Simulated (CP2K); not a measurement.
# NbC (Niobocarbide) under changes of volume

One of the cells (11.158 Å³/atom); the others are scaled copies at fixed shape and fractional positions:

```
Nb C
1.0
     3.16013    0.00000    0.00000
     1.58007    2.73675    0.00000
     1.58007    0.91225    2.58024
Nb C
1 1
Direct
  0.00000 0.00000 0.00000
  0.50000 0.50000 0.50000
```

- Program: CP2K 2026.2
- Functional: PBEsol
- Potentials or basis: POTENTIAL_UZH Nb GTH-PBE-q13, C GTH-PBE-q4; TZVP-MOLOPT-PBE-GTH basis
- Density cutoff: 6123 eV
- k mesh: 10 × 10 × 10
- Occupations: fermi-dirac, width 0.1 eV
- Spin: no spin polarisation

```tsv
volume (Å³/atom)	energy over the lowest point (meV/atom)	pressure (GPa)
10.488	?	?
10.711	17.62	13.7
10.934	3.93	6.3
11.158	0.00	-0.3
11.381	4.87	-6.3
11.604	17.67	-11.7
11.827	37.59	-16.6
```

Question: What does the run at 10.488 Å³/atom give?

Answer: Energy over the lowest point 42.19 meV/atom; pressure 21.9 GPa.

Worked out: A Birch-Murnaghan fit of order 3 (a polynomial in V^(-2/3)) to the other rows has its minimum at 11.14 Å³/atom with B0 = V·E''(V) = 317 GPa and B' = 4.2. It gives 42.13 meV/atom at 10.488 Å³/atom, against the run's 42.19, and -dE/dV = 21.8 GPa, against 21.9.

Energies are extrapolated to zero smearing.

Caveats: the potentials were made for another functional, which shifts forces and pressure; the basis of atomic orbitals isn't converged, which shifts pressures, moduli and gaps.

Time and hardware: 7 timed runs behind this (PBEsol single point; inputs of 2 atoms) needed 79 s to 3.1 min of wall time each (median 97 s), on 2 threads of Arm Neoverse V1. Launch command: `OMP_NUM_THREADS=2 cp2k.psmp -i nbc_eos.inp -o nbc_eos.out`. The hosts were shared, so the times are rough.
